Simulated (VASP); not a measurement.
# Mg2Ge (Fm-3m) in VASP: vibrations by perturbation theory with LDA

Aim: the vibrations by perturbation theory of Mg2Ge with LDA.

All numbers are computed with VASP 6.6.1; they aren't measurements. Logs are shortened: lines on timing, memory, paths and dates and some standing lists are left out, and cuts for length are marked.

**1. The cell of the first run**

Symmetry: Fm-3m, No. 225, cubic system. Conventional cell: a = 6.287 Å, b = 6.287 Å, c = 6.287 Å, α = 90.00°, β = 90.00°, γ = 90.00°. Mg (site symmetry -43m) has 4 Ge at 2.72 Å and 6 Mg at 3.14 Å within 3.6 Å. Ge (site symmetry m-3m) has 8 Mg at 2.72 Å within 3.6 Å.

**2. Vibrations by perturbation theory, LDA**

INCAR

```
ALGO = Normal ; EDIFF = 1E-8
ENCUT = 600 ; GGA_COMPAT = F
IBRION = 8 ; ISIF = 2
ISMEAR = -1 ; KPAR = 4
LASPH = T ; LCHARG = T
LREAL = F ; LWAVE = F
NBANDS = 16 ; NELECT = 17.9379
NELM = 120 ; NSW = 1
PREC = Accurate ; SIGMA = 0.03
```

KPOINTS

```
k-points
0
Gamma
  24 24 24
```

POSCAR

```
Mg2Ge
1.0
    0.0000000000      3.1432951690      3.1432951690
    3.1432951690      0.0000000000      3.1432951690
    3.1432951690      3.1432951690      0.0000000000
Mg Ge
2 1
Direct
    0.2500000000      0.2500000000      0.2500000000
    0.7500000000      0.7500000000      0.7500000000
    0.0000000000      0.0000000000      0.0000000000
```

Potentials or basis: VASP PAW LDA potentials, release 64 (Mg, Ge_d).

Run with:

```console
$ cat potpaw_LDA.64/Mg/POTCAR potpaw_LDA.64/Ge_d/POTCAR > POTCAR
$ mpirun -np 4 vasp_std > vasp.out
```

OUTCAR:

```text
EDIFF = 1E-8
   ENCUT = 600
   IBRION = 8
   ISIF = 2
   ISMEAR = -1
   LASPH = T
   LREAL = F
   NELECT = 17.9379
   NELM = 120
   NSW = 1
   PREC = Accurate

 ion  position               nearest neighbor table
   1  0.250  0.250  0.250-   3 2.72   3 2.72   3 2.72   3 2.72   2 3.14   2 3.14   2 3.14   2 3.14
                             2 3.14   2 3.14
   2  0.750  0.750  0.750-   3 2.72   3 2.72   3 2.72   3 2.72   1 3.14   1 3.14   1 3.14   1 3.14
                             1 3.14   1 3.14
   3  0.000  0.000  0.000-   2 2.72   2 2.72   2 2.72   1 2.72   2 2.72   1 2.72   1 2.72   1 2.72

  LATTYP: Found a face centered cubic cell.
 ALAT       =     6.2865903380

  Lattice vectors:

 A1 = (   0.0000000000,   3.1432951690,   3.1432951690)
 A2 = (   3.1432951690,   0.0000000000,   3.1432951690)
 A3 = (   3.1432951690,   3.1432951690,   0.0000000000)

Analysis of symmetry for initial positions (statically):
=====================================================================
 Subroutine PRICEL returns:
 Original cell was already a primitive cell.

 Routine SETGRP: Setting up the symmetry group for a
 face centered cubic supercell.

 Subroutine GETGRP returns: Found 48 space group operations
 (whereof 48 operations were pure point group operations)
 out of a pool of 48 trial point group operations.

The static configuration has the point symmetry O_h .

Analysis of symmetry for dynamics (positions and initial velocities):
=====================================================================
 Subroutine PRICEL returns:
 Original cell was already a primitive cell.

 Routine SETGRP: Setting up the symmetry group for a
 face centered cubic supercell.

 Subroutine GETGRP returns: Found 48 space group operations
 (whereof 48 operations were pure point group operations)
 out of a pool of 48 trial point group operations.

The dynamic configuration has the point symmetry O_h .

 Subroutine INISYM returns: Found 48 space group operations
 (whereof 48 operations are pure point group operations),
 and found     1 'primitive' translations

----------------------------------------------------------------------------------------

                                     Primitive cell

  volume of cell :      62.1134

  direct lattice vectors                    reciprocal lattice vectors
     0.000000000  3.143295169  3.143295169    -0.159068739  0.159068739  0.159068739
     3.143295169  0.000000000  3.143295169     0.159068739 -0.159068739  0.159068739
     3.143295169  3.143295169  0.000000000     0.159068739  0.159068739 -0.159068739

  length of vectors
     4.445290659  4.445290659  4.445290659     0.275515138  0.275515138  0.275515138

  position of ions in fractional coordinates (direct lattice)
     0.250000000  0.250000000  0.250000000
     0.750000000  0.750000000  0.750000000
     0.000000000  0.000000000  0.000000000

  ion indices of the primitive-cell ions
   primitive index   ion index
                 1           1
                 2           2
                 3           3

----------------------------------------------------------------------------------------

 KPOINTS: k-points

Automatic generation of k-mesh.
 Grid dimensions read from file:
 generate k-points for:   24   24   24

 Generating k-lattice:

  Cartesian coordinates                     Fractional coordinates (reciprocal lattice)
    -0.006627864  0.006627864  0.006627864     0.041666667  0.000000000  0.000000000
     0.006627864 -0.006627864  0.006627864     0.000000000  0.041666667  0.000000000
     0.006627864  0.006627864 -0.006627864     0.000000000  0.000000000  0.041666667

  Length of vectors
     0.011479797  0.011479797  0.011479797

  Shift w.r.t. Gamma in fractional coordinates (k-lattice)
     0.000000000  0.000000000  0.000000000

 Subroutine IBZKPT returns following result:
 ===========================================

 Found    413 irreducible k-points:

 Following reciprocal coordinates:
            Coordinates               Weight
[... 37 lines left out ...]
   ISPIN  =      1    spin polarized calculation?
   LNONCOLLINEAR =      F non collinear calculations
   LSORBIT =      F    spin-orbit coupling
   LASPH  =      T    aspherical Exc in radial PAW
   ENCUT  =  600.0 eV  44.10 Ry    6.64 a.u.   8.88  8.88  8.88*2*pi/ulx,y,z
   NELM   =    120;   NELMIN=  2; NELMDL= -5     # of ELM steps
   EDIFF  = 0.1E-07   stopping-criterion for ELM
   LREAL  =      F    real-space projection
   EDIFFG = 0.1E-06   stopping-criterion for IOM
   NSW    =      1    number of steps for IOM
   IBRION =      8    ionic relax: 0-MD 1-quasi-New 2-CG
   NFREE  =      0    steps in history (QN), initial steepest desc. (CG)
   ISIF   =      2    stress and relaxation
   ISYM   =      2    0-nonsym 1-usesym 2-fastsym
   POTIM  = 0.5000    time-step for ionic-motion
   TEBEG  =    0.0;   TEEND  =   0.0 temperature during run
   PSTRESS=    0.0 pullay stress
   NELECT =      17.9379    total number of electrons
   NUPDOWN=      -1.0000    fix difference up-down
   EMIN   =  10.00;   EMAX   =-10.00  energy-range for DOS
   EFERMI =   0.00;   METHOD = LEGACY
   ISMEAR =    -1;   SIGMA  =   0.03  broadening in eV -4-tet -1-fermi 0-gaus
   EFERMI_NEDOS =   21; number of points for ismear=-14 and -15
   IALGO  =     38    algorithm
   IMIX   =      4    mixing-type and parameters
     AMIX     =   0.40;   BMIX     =  1.00
     AMIX_MAG =   1.60;   BMIX_MAG =  1.00
  volume/ion in A,a.u.               =      20.70       139.72
  Fermi-wavevector in a.u.,A,eV,Ry     =   1.082107  2.044886 15.931817  1.170956
  Thomas-Fermi vector in A             =   2.218140
   LORBIT       =      0    0 simple, 1 ext, 2 COOP (PROOUT), +10 PAW based schemes
   GGA     = CA    functional components
   LHFCALC =     F    Hartree Fock is set to
   AEXX    =    0.0000 exact exchange contribution
   IVDW    =     0    specifies the selected vdW correction
   LEPSILON=     F    determine dielectric tensor
   LRPA    =     F    only Hartree local field effects (RPA)
 non-spin polarized calculation
  energy-cutoff  :      600.00
  volume of cell :       62.11
 maximum number of plane-waves:      2120
   NGX = 17   NGY = 17   NGZ = 17

--------------------------------------- Ionic step        1  -------------------------------------------

 number of electron      17.9378990 magnetization

 Free energy of the ion-electron system (eV)
  ---------------------------------------------------
  ext. energy  EPLUGINS =         0.00000000
  ---------------------------------------------------
  free energy    TOTEN  =       -10.11152644 eV

  energy without entropy =      -10.11027750  energy(sigma->0) =      -10.11090197

 E-fermi :   3.3964     XC(G=0):  -9.4776

 val. band max:        3.3770529877   @ k =   0.2083   0.0833   0.0417
 cond. band min:       3.3982074695   @ k =  -0.1667   0.1250   0.0000
 fundamental gap:      0.0211544818
 Fermi energy:         3.3964105838

 k-point     1 :       0.0000    0.0000    0.0000
  band No.  band energies     occupation
      1     -20.2357      2.00000
      2     -20.2357      2.00000
      3     -20.2357      2.00000
      4     -20.2150      2.00000
      5     -20.2150      2.00000
      6      -6.3661      2.00000
[... 433 lines left out ...]
      3     -20.2344      2.00000
      4     -20.2148      2.00000
      5     -20.2147      2.00000
      6      -5.1288      2.00000
[... 8 lines left out ...]
     15      11.6147      0.00000
     16      11.9716      0.00000

 [... further k-points ...]

------------------------ aborting loop because EDIFF is reached ----------------------------------------

  FORCE on cell =-STRESS in cart. coord.  units (eV):
  Direction    XX          YY          ZZ          XY          YZ          ZX
  --------------------------------------------------------------------------------------
  -------------------------------------------------------------------------------------
  Total       -0.5316929     -0.5316929     -0.5316929     -0.0000000      0.0000000     -0.0000000
  in kB      -13.7146896    -13.7146896    -13.7146896     -0.0000000      0.0000000     -0.0000000
  external PRESSURE =     -13.7146896 kB  Pullay stress =       0.0000000 kB

 VOLUME and BASIS-vectors are now :
 -----------------------------------------------------------------------------
  energy-cutoff  :      600.00
  volume of cell :       62.11
      direct lattice vectors                 reciprocal lattice vectors
     0.000000000  3.143295169  3.143295169    -0.159068739  0.159068739  0.159068739
     3.143295169  0.000000000  3.143295169     0.159068739 -0.159068739  0.159068739
     3.143295169  3.143295169  0.000000000     0.159068739  0.159068739 -0.159068739

 POSITION                                       TOTAL-FORCE (eV/Angst)
 -----------------------------------------------------------------------------------
      1.57165      1.57165      1.57165         0.000000      0.000000     -0.000000
      4.71494      4.71494      4.71494        -0.000000     -0.000000      0.000000
      0.00000      0.00000      0.00000         0.000000      0.000000      0.000000
 -----------------------------------------------------------------------------------
    total drift:                               -0.000000      0.000000      0.000000

  FREE ENERGIE OF THE ION-ELECTRON SYSTEM (eV)
  ---------------------------------------------------
  free  energy   TOTEN  =       -10.1115264389 eV

  energy  without entropy=      -10.1102775038  energy(sigma->0) =      -10.11090197

[... ionic steps 2 to 9 ...]

--------------------------------------- Ionic step       10  -------------------------------------------

 Free energy of the ion-electron system (eV)
  ---------------------------------------------------
  ---------------------------------------------------
  free energy    TOTEN  =        -0.20071185 eV

  energy without entropy =       -0.20071185

------------------------ aborting loop because EDIFF is reached ----------------------------------------

 INTERNAL STRAIN TENSOR  FOR ION    3  DIRECTION 1   (eV/Angst):
 -----------------------------------------------------------------------------
    -0.01496  0.00000  0.00000
     0.00000  0.00953  0.00000
     0.00000  0.00000  0.00953

 INTERNAL STRAIN TENSOR FOR ION    3 for displacements in x,y,z  (eV/Angst):
          X           Y           Z          XY          YZ          ZX
  --------------------------------------------------------------------------------
  x     0.00000     0.00000     0.00000     0.00000     0.00000     0.00000
  y     0.00000     0.00000     0.00000     0.00000     0.00000     0.00000
  z     0.00000     0.00000     0.00000     0.00000     0.00000     0.00000

 SECOND DERIVATIVES (NOT SYMMETRIZED)
 ------------------------------------
               1X          1Y          1Z          2X          2Y          2Z          3X          3Y          3Z
  1X    -4.191755    0.000000    0.000000    1.526437    0.000000    0.000000    2.665319    0.000000    0.000000
  1Y     0.000000   -4.191755    0.000000    0.000000    1.526437   -0.000000    0.000000    2.665319    0.000000
  1Z     0.000000    0.000000   -4.191755    0.000000   -0.000000    1.526437    0.000000    0.000000    2.665319
  2X     1.526437    0.000000    0.000000   -4.191755    0.000000    0.000000    2.665319    0.000000    0.000000
  2Y     0.000000    1.526437   -0.000000    0.000000   -4.191755    0.000000    0.000000    2.665319    0.000000
  2Z     0.000000   -0.000000    1.526437    0.000000    0.000000   -4.191755    0.000000    0.000000    2.665319
  3X     2.645734    0.000000    0.000000    2.645734    0.000000    0.000000   -5.291467    0.000000    0.000000
  3Y     0.000000    2.645734    0.000000    0.000000    2.645734    0.000000    0.000000   -5.291467    0.000000
  3Z     0.000000    0.000000    2.645734    0.000000    0.000000    2.645734    0.000000    0.000000   -5.291467

 Eigenvectors and eigenvalues of the dynamical matrix
 ----------------------------------------------------

   1 f  =    7.582847 THz    47.644431 2PiTHz  252.936542 cm-1    31.360120 meV
             X         Y         Z           dx          dy          dz
      1.571648  1.571648  1.571648    -0.037084    0.204090   -0.675997
      4.714943  4.714943  4.714943     0.037084   -0.204090    0.675997
      0.000000  0.000000  0.000000     0.000000   -0.000000    0.000000
[... 43 lines left out ...]
   9 f/i=    0.012062 THz     0.075791 2PiTHz    0.402360 cm-1     0.049886 meV
             X         Y         Z           dx          dy          dz
      1.571648  1.571648  1.571648     0.446622   -0.010102    0.006740
      4.714943  4.714943  4.714943     0.446622   -0.010102    0.006740
      0.000000  0.000000  0.000000     0.774803   -0.017525    0.011692

--------------------------------------------------------------------------------------------------------

 ELASTIC MODULI CONTR FROM IONIC RELAXATION (kBar)
 Direction    XX          YY          ZZ          XY          YZ          ZX
 --------------------------------------------------------------------------------
 XX          -0.0000      0.0000      0.0000     -0.0000      0.0000      0.0000
 YY           0.0000     -0.0000     -0.0000      0.0000     -0.0000     -0.0000
 ZZ           0.0000     -0.0000     -0.0000      0.0000     -0.0000     -0.0000
 XY          -0.0000      0.0000      0.0000    -37.1234      0.0000      0.0000
 YZ           0.0000     -0.0000     -0.0000      0.0000    -37.1234     -0.0000
 ZX           0.0000     -0.0000     -0.0000      0.0000     -0.0000    -37.1234
 --------------------------------------------------------------------------------
```

Run time: 10 min. Hardware: 4 MPI ranks of Intel Xeon 6975P-C (Granite Rapids), shared host; peak memory 4.4 GiB.

Results:

| Quantity | Value |
| --- | --- |
| Highest phonon frequency at Γ, LO-TO splitting left out | 253 cm⁻¹ |

Phonon frequencies in cm⁻¹ (negative: imaginary):
```tsv
q point	frequencies
(0.000, 0.000, 0.000)	0 0 0 223 223 223 253 253 253
```

Caveat: the cell carries a net charge on a neutralising background, which shifts energy and pressure; the cell wasn't relaxed at this level first, which shifts response properties; the cell is charged against a uniform background, so pressure and absolute levels hang on convention.
